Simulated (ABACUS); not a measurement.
# SiO2 (R32) in ABACUS: notebook

Aim: see how the results for SiO2 move with the level of theory and the settings. Levels: LDA, PBE, PBEsol, WC. Tasks: relaxation of cell and atoms.

Everything below comes from runs of ABACUS 3.10.1. Logs are shortened: lines on timing, memory, paths and dates and some standing lists are left out, and cuts for length are marked.

### 1 The crystal as given

It takes space group R32 (No. 155, trigonal). Conventional cell: a = 7.951 Å, b = 7.951 Å, c = 7.850 Å, α = 90.00°, β = 90.00°, γ = 120.00°. Around Si (site symmetry 2) lie 4 O at 1.61 to 1.62 Å. Around O (site symmetry 2) lie 2 Si at 1.61 Å. Around O (site symmetry 2) lie 2 Si at 1.62 Å.

The cell comes from a database or a generator and needn't be the stable form of this composition.

### 2 Relaxation of cell and atoms, LDA

Input file INPUT:

```
INPUT_PARAMETERS
suffix              SiO2
calculation         cell-relax
basis_type          lcao
pseudo_dir          ./
orbital_dir         ./
symmetry            1
dft_functional      pz
ecutwfc             100
pseudo_rcut         7
nspin               1
nbands              29
ks_solver           genelpa
smearing_method     fd
smearing_sigma      0.00367493
scf_thr             1e-07
scf_nmax            100
mixing_type         broyden
mixing_beta         0.7
cal_force           1
cal_stress          1
out_mul             1
relax_nmax          60
force_thr_ev        0.02
relax_method        cg
out_stru            1
stress_thr          0.5
```

Input file STRU:

```
ATOMIC_SPECIES
Si 28.0850 Si_ONCV_PBE-1.2.upf
O 15.9990 O_ONCV_PBE-1.2.upf

NUMERICAL_ORBITAL
Si_confined-atom_7au_2s2p1d.orb
O_confined-atom_6au_2s2p1d.orb

LATTICE_CONSTANT
1.8897261246

LATTICE_VECTORS
3.9755720963 2.2952976200 2.6165425814
-3.9755720963 2.2952976200 2.6165425814
0.0000000000 -4.5905952400 2.6165425814

ATOMIC_POSITIONS
Direct

Si
0.0
3
0.2843290800 0.5000000000 0.7156709200 1 1 1
0.5000000000 0.7156709200 0.2843290800 1 1 1
0.7156709200 0.2843290800 0.5000000000 1 1 1

O
0.0
6
0.3335183350 0.6664816650 0.0000000000 1 1 1
0.6664816650 0.0000000000 0.3335183350 1 1 1
0.0000000000 0.3335183350 0.6664816650 1 1 1
0.6905117700 0.5000000000 0.3094882300 1 1 1
0.5000000000 0.3094882300 0.6905117700 1 1 1
0.3094882300 0.6905117700 0.5000000000 1 1 1
```

Input file KPT:

```
K_POINTS
0
Gamma
4 4 4 0 0 0
```

Potentials or basis: SG15 ONCV 1.2 PBE, DZP LCAO (the cutoffs set its grid).

Started as:

```sh
$ OMP_NUM_THREADS=1 mpirun -np 4 abacus > log
```

running log:

```text
ABACUS v3.10.1

               Atomic-orbital Based Ab-initio Computation at UStc

 ------------------------------------------------------------------------------------

 READING GENERAL INFORMATION
                           global_out_dir = OUT.SiO2/
                           global_in_card = INPUT
                               pseudo_dir = ./
                              orbital_dir = ./
                                    DSIZE = 4
                                    GSIZE = 1

 READING UNITCELL INFORMATION
                                    ntype = 2
                  lattice constant (Bohr) = 1.88973
              lattice constant (Angstrom) = 1

 READING ATOM TYPE 1
                               atom label = Si
                      L=0, number of zeta = 2
                      L=1, number of zeta = 2
                      L=2, number of zeta = 1
             number of atom for this type = 3

 READING ATOM TYPE 2
                               atom label = O
                      L=0, number of zeta = 2
                      L=1, number of zeta = 2
                      L=2, number of zeta = 1
             number of atom for this type = 6

                        TOTAL ATOM NUMBER = 9
DIRECT COORDINATES
    atom                   x                   y                   z     mag                  vx                  vy                  vz
taud_Si1            0.2843290800        0.5000000000        0.7156709200  0.0000        0.0000000000        0.0000000000        0.0000000000
taud_Si2            0.5000000000        0.7156709200        0.2843290800  0.0000        0.0000000000        0.0000000000        0.0000000000
taud_Si3            0.7156709200        0.2843290800        0.5000000000  0.0000        0.0000000000        0.0000000000        0.0000000000
taud_O1            0.3335183350        0.6664816650        0.0000000000  0.0000        0.0000000000        0.0000000000        0.0000000000
taud_O2            0.6664816650        0.0000000000        0.3335183350  0.0000        0.0000000000        0.0000000000        0.0000000000
taud_O3            0.0000000000        0.3335183350        0.6664816650  0.0000        0.0000000000        0.0000000000        0.0000000000
taud_O4            0.6905117700        0.5000000000        0.3094882300  0.0000        0.0000000000        0.0000000000        0.0000000000
taud_O5            0.5000000000        0.3094882300        0.6905117700  0.0000        0.0000000000        0.0000000000        0.0000000000
taud_O6            0.3094882300        0.6905117700        0.5000000000  0.0000        0.0000000000        0.0000000000        0.0000000000

                          Volume (Bohr^3) = 966.75
                             Volume (A^3) = 143.257

 Lattice vectors: (Cartesian coordinate: in unit of a_0)
             +3.97557             +2.2953            +2.61654
             -3.97557             +2.2953            +2.61654
                   +0             -4.5906            +2.61654
 Reciprocal vectors: (Cartesian coordinate: in unit of 2 pi/a_0)
            +0.125768          +0.0726122           +0.127395
            -0.125768          +0.0726122           +0.127395
                   +0           -0.145224           +0.127395
 The esolver type has been set to : ksdft_lcao

                PAO radial cut off (Bohr) = 7

 Read in pseudopotential file is Si_ONCV_PBE-1.2.upf
                     pseudopotential type = NC
          exchange-correlation functional = PBE
                 nonlocal core correction = 0
                        valence electrons = 4
                                     lmax = 1
                           number of zeta = 0
                     number of projectors = 4
                           L of projector = 0
                           L of projector = 0
                           L of projector = 1
                           L of projector = 1
 XC functional updated to : pz
          exchange-correlation functional = PZ
                PAO radial cut off (Bohr) = 7

 Read in pseudopotential file is O_ONCV_PBE-1.2.upf
                     pseudopotential type = NC
          exchange-correlation functional = PBE
                 nonlocal core correction = 0
                        valence electrons = 6
                                     lmax = 1
                           number of zeta = 0
                     number of projectors = 4
                           L of projector = 0
                           L of projector = 0
                           L of projector = 1
                           L of projector = 1
 XC functional updated to : pz
          exchange-correlation functional = PZ
     initial pseudo atomic orbital number = 0

 SETUP THE ELECTRONS NUMBER
            electron number of element Si = 4
      total electron number of element Si = 12
             electron number of element O = 6
       total electron number of element O = 36
            AUTOSET number of electrons:  = 48
                           occupied bands = 24
                                   NLOCAL = 117
                                   NBANDS = 29
                                   NBANDS = 29
                                   NLOCAL = 117

 SETUP THE PLANE WAVE BASIS
 energy cutoff for charge/potential (unit:Ry) = 400
            fft grid for charge/potential = [ 64, 64, 64 ]
                        fft grid division = [ 4, 4, 4 ]
        big fft grid for charge/potential = [ 16, 16, 16 ]
                                     nbxx = 1024
                                     nrxx = 65536

 SETUP PLANE WAVES FOR CHARGE/POTENTIAL
                    number of plane waves = 130645
                         number of sticks = 3143

 PARALLEL PW FOR CHARGE/POTENTIAL
     PROC   COLUMNS(POT)             PW
        1            786          32661
        2            786          32661
        3            786          32662
        4            785          32661
 --------------- sum -------------------
        4           3143         130645
                            number of |g| = 7749
                                  max |g| = 36.1804
                                  min |g| = 0.0373195

----------- Double Check Mixing Parameters Begin ------------
mixing_type: broyden
mixing_beta: 0.7
mixing_gg0: 1
mixing_gg0_min: 0.1
mixing_ndim: 8
----------- Double Check Mixing Parameters End ------------

 LATTICE VECTORS: (CARTESIAN COORDINATE: IN UNIT OF A0)
             +3.97557             +2.2953            +2.61654
             -3.97557             +2.2953            +2.61654
                   +0             -4.5906            +2.61654
                       right hand lattice = 1
                                   NORM_A = 5.28392
                                   NORM_B = 5.28392
                                   NORM_C = 5.28392
                           ALPHA (DEGREE) = 97.5957
                           BETA  (DEGREE) = 97.5957
                           GAMMA (DEGREE) = 97.5957

 The lattice vectors have been changed (STRU_SIMPLE.cif)

(for optimal symmetric configuration:)
                             BRAVAIS TYPE = 7
                     BRAVAIS LATTICE NAME = 07. Rhombohedral (Trigonal) cell
                                    ibrav = 7
                                    IBRAV = 7
                                  BRAVAIS = TRIGONAL (RHOMBOEDRIC) CELL
                       LATTICE CONSTANT A = 5.28392
                               COS(ALPHA) = -0.132181
Original cell was already a primitive cell.
                        ROTATION MATRICES = 12
              PURE POINT GROUP OPERATIONS = 6
                   SPACE GROUP OPERATIONS = 6
                                       C2 = 3
                                       C3 = 2
                                       C4 = 0
                                       C6 = 0
                                       S1 = 0
                                       S3 = 0
                                       S4 = 0
                                       S6 = 0
                              POINT GROUP = D_3
                                       C2 = 3
                                       C3 = 2
                                       C4 = 0
                                       C6 = 0
                                       S1 = 0
                                       S3 = 0
                                       S4 = 0
                                       S6 = 0
               POINT GROUP IN SPACE GROUP = D_3

 SETUP K-POINTS
                                    nspin = 1
                   Input type of k points = Monkhorst-Pack(Gamma)
                                   nkstot = 64
                       right hand lattice = 1
(for reciprocal lattice: )
                             BRAVAIS TYPE = 7
                     BRAVAIS LATTICE NAME = 07. Rhombohedral (Trigonal) cell
                                    ibrav = 7
                       right hand lattice = 1
(for k-lattice: )
                             BRAVAIS TYPE = 7
                     BRAVAIS LATTICE NAME = 07. Rhombohedral (Trigonal) cell
                                    ibrav = 7
                       right hand lattice = 1
                        ROTATION MATRICES = 12
                               nkstot_ibz = 13
K-POINTS REDUCTION ACCORDING TO SYMMETRY
     IBZ    DIRECT_X    DIRECT_Y    DIRECT_Z  WEIGHT  ibz2bz
       1  0.00000000  0.00000000  0.00000000  0.0156       0
       2  0.25000000  0.00000000  0.00000000  0.0938       1
       3  0.50000000  0.00000000  0.00000000  0.0469       2
       4  0.25000000  0.25000000  0.00000000  0.0938       5
       5  0.50000000  0.25000000  0.00000000  0.1875       6
       6 -0.25000000  0.25000000  0.00000000  0.0938       7
       7  0.50000000  0.50000000  0.00000000  0.0469      10
       8  0.25000000  0.25000000  0.25000000  0.0312      21
       9  0.50000000  0.25000000  0.25000000  0.0938      22
      10  0.25000000  0.25000000 -0.25000000  0.0938      23
      11  0.50000000  0.50000000  0.25000000  0.0938      26
      12  0.50000000  0.25000000 -0.25000000  0.0938      27
      13  0.50000000  0.50000000  0.50000000  0.0156      42

                               nkstot now = 13
[... K-POINTS DIRECT COORDINATES: 13 rows ...]

           k-point number in this process = 13
       minimum distributed K point number = 13
[... stars of the k points ...]

[... K-POINTS CARTESIAN COORDINATES: 13 rows ...]

[... K-POINTS DIRECT COORDINATES: 13 rows ...]

 SETUP PLANE WAVES FOR WAVE FUNCTIONS
     energy cutoff for wavefunc (unit:Ry) = 100
              fft grid for wave functions = [ 64, 64, 64 ]
                    number of plane waves = 19643
                         number of sticks = 883

 PARALLEL PW FOR WAVE FUNCTIONS
     PROC   COLUMNS(POT)             PW
        1            221           4912
        2            220           4909
        3            221           4911
        4            221           4911
 --------------- sum -------------------
        4            883          19643

 SET NONLOCAL PSEUDOPOTENTIAL PROJECTORS
 SET NONLOCAL PSEUDOPOTENTIAL PROJECTORS
 max number of nonlocal projetors among all species is 4

 -------------------------------------------
 STEP OF RELAXATION : 1
 -------------------------------------------

 SETUP SEARCHING RADIUS FOR PROGRAM TO SEARCH ADJACENT ATOMS
                  longest orb rcut (Bohr) = 7
   longest nonlocal projector rcut (Bohr) = 3.64
                     search radius (Bohr) = 21.3
              searching radius is (Bohr)) = 21.3
         searching radius unit is (Bohr)) = 1.89
                         PeriodicBoundary = 1
                        Radius(unit:lat0) = 11.3
                                   glayer = [ 4, 4, 4 ]
                             glayer_minus = [ 3, 3, 3 ]

Find the coordinate range of the input atom(unit:lat0).
                                  min_tau = [ -25.4, -29.8, -20.9 ]
                                  max_tau = [ 26.5, 29.8, 27.5 ]
                                BoxNumber = [ 7, 7, 7 ]

 SETUP EXTENDED REAL SPACE GRID FOR GRID INTEGRATION
                          real space grid = [ 64, 64, 64 ]
                 big cell numbers in grid = [ 16, 16, 16 ]
             meshcell numbers in big cell = [ 4, 4, 4 ]
                        extended fft grid = [ 12, 12, 12 ]
                dimension of extened grid = [ 41, 41, 41 ]
                            UnitCellTotal = 27
              Atom number in sub-FFT-grid = 9
    Local orbitals number in sub-FFT-grid = 117
                                ParaV.nnr = 76915
                                 init_chg = atomic

 LCAO ALGORITHM --------------- ION=   1  ELEC=   1--------------------------------

 Density error is 0.182018200986
----------------------------------------------------------
     Energy           Rydberg                 eV
----------------------------------------------------------
 E_KohnSham     -214.4729377615      -2918.0540203556
 E_Harris       -199.2283428284      -2710.6406655636
 E_Fermi        0.1384259686         1.8833819241
----------------------------------------------------------

 LCAO ALGORITHM --------------- ION=   1  ELEC=   2--------------------------------

 Density error is 0.109168812874
----------------------------------------------------------
     Energy           Rydberg                 eV
----------------------------------------------------------
 E_KohnSham     -215.0034414301      -2925.2718930592
 E_Harris       -224.7086211074      -3057.3176367839
 E_Fermi        0.2612262128         3.5541649605
----------------------------------------------------------
[... 2869 lines left out ...]
----------------------------------------------------------------
 TOTAL-STRESS (KBAR)
----------------------------------------------------------------
        -0.3769414480         0.0000000000         0.0000000000
         0.0000000000        -0.3769414480         0.0000000000
        -0.0000000000        -0.0000000000         0.0860278104
----------------------------------------------------------------
 TOTAL-PRESSURE: -0.222618 KBAR

 Largest gradient in force is 0.009553 eV/A.
 Threshold is 0.020000 eV/A.

 Largest gradient in stress is 0.376941 kbar.
 Threshold is 0.500000 kbar.

 Relaxation is converged!

 --------------------------------------------
 !FINAL_ETOT_IS -2927.2970538616691556 eV
 --------------------------------------------
```

Run time: 1.9 min. Hardware: 4 MPI ranks of Intel Xeon Platinum 8488C (Sapphire Rapids), shared host; peak memory 0.48 GiB.

What came out:

- Free energy: -2927.2971 eV
- Relaxed volume: 16.29 Å³/atom
- Relaxed cell: a = 5.318 Å, b = 5.318 Å, c = 5.318 Å, α = 97.18°, β = 97.18°, γ = 97.18°
- Space group after relaxing (to 0.05 Å): R32 (No. 155)
- Energy gained by relaxing: 35.6 meV/atom
- Ionic steps: 26
- Pressure after relaxing: 0.0 GPa
- Largest force after relaxing: 0.010 eV/Å
- Mulliken charges: Si +0.37, +0.36; O -0.18, -0.15, -0.13, -0.21, -0.19, -0.24 e

Forces on the atoms (eV/Å):
```
Si   0.001  0.001  0.000
Si   0.001 -0.001  0.000
Si  -0.001  0.000  0.000
O   -0.010  0.000  0.000
O    0.005  0.008  0.000
O    0.005 -0.008  0.000
O    0.000  0.000  0.000
O    0.000  0.000  0.000
O    0.001  0.000  0.000
```

The path:
| step | energy change (eV) | largest force (eV/Å) | pressure (GPa) | volume (Å³) |
| --- | --- | --- | --- | --- |
| 1 | 0.0000 | 1.2960 | 9.25 | 143.26 |
| 2 | 0.3417 | 1.3241 | -11.45 | 163.92 |
| 3 | -0.2940 | 0.1316 | -0.67 | 151.14 |
| 4 | -0.2940 | 0.1316 | -0.67 | 151.14 |
| 5 | -0.3014 | 0.1347 | -0.55 | 150.44 |
| 6 | -0.3031 | 0.1500 | -0.45 | 149.86 |
| 7 | -0.3066 | 0.0978 | -0.08 | 149.18 |
| 8 | -0.3068 | 0.1791 | 0.04 | 148.97 |
| 9 | -0.3090 | 0.1461 | 0.12 | 148.71 |
| 10 | -0.3137 | 0.0788 | 0.36 | 147.93 |
| 11 | -0.3154 | 0.0326 | -0.22 | 148.32 |
| 12 | -0.3154 | 0.0237 | -0.33 | 148.40 |
| 13 | -0.3166 | 0.0325 | -0.34 | 148.20 |
| 14 | -0.3177 | 0.0633 | -0.34 | 147.89 |
| 15 | -0.3186 | 0.0914 | 0.06 | 147.23 |
| 16 | -0.3186 | 0.0709 | 0.01 | 147.32 |
| 17 | -0.3194 | 0.0447 | 0.16 | 146.87 |
| 18 | -0.3196 | 0.0416 | 0.25 | 146.62 |
| 19 | -0.3200 | 0.0265 | -0.14 | 146.72 |
| 20 | -0.3200 | 0.0219 | -0.04 | 146.70 |
| 21 | -0.3200 | 0.0136 | -0.04 | 146.66 |
| 22 | -0.3201 | 0.0316 | -0.05 | 146.62 |
| 23 | -0.3201 | 0.0306 | -0.04 | 146.61 |
| 24 | -0.3201 | 0.0278 | -0.04 | 146.58 |
| 25 | -0.3201 | 0.0211 | -0.03 | 146.58 |
| 26 | -0.3201 | 0.0096 | -0.02 | 146.57 |

Final structure:
```yaml
crystal:
  lattice:
    - [3.98879, 2.30293, 2.65934]
    - [-3.98879, 2.30293, 2.65934]
    - [0.00000, -4.60586, 2.65934]
  atoms:
    - { symbol: Si, position: [0.28292, 0.50000, 0.71708] }
    - { symbol: Si, position: [0.50000, 0.71708, 0.28292] }
    - { symbol: Si, position: [0.71708, 0.28292, 0.50000] }
    - { symbol: O, position: [0.32329, 0.67671, 0.00000] }
    - { symbol: O, position: [0.67671, 0.00000, 0.32329] }
    - { symbol: O, position: [0.00000, 0.32329, 0.67671] }
    - { symbol: O, position: [0.69798, 0.50000, 0.30202] }
    - { symbol: O, position: [0.50000, 0.30202, 0.69798] }
    - { symbol: O, position: [0.30202, 0.69798, 0.50000] }
```

Caveat: the atomic orbitals were generated for these runs and aren't a published set; Mulliken charges move with the basis; the potentials were made for another functional, which shifts forces and pressure; the basis of atomic orbitals isn't converged, which shifts pressures, moduli and gaps.

(Part 1 of 2 ends here.)
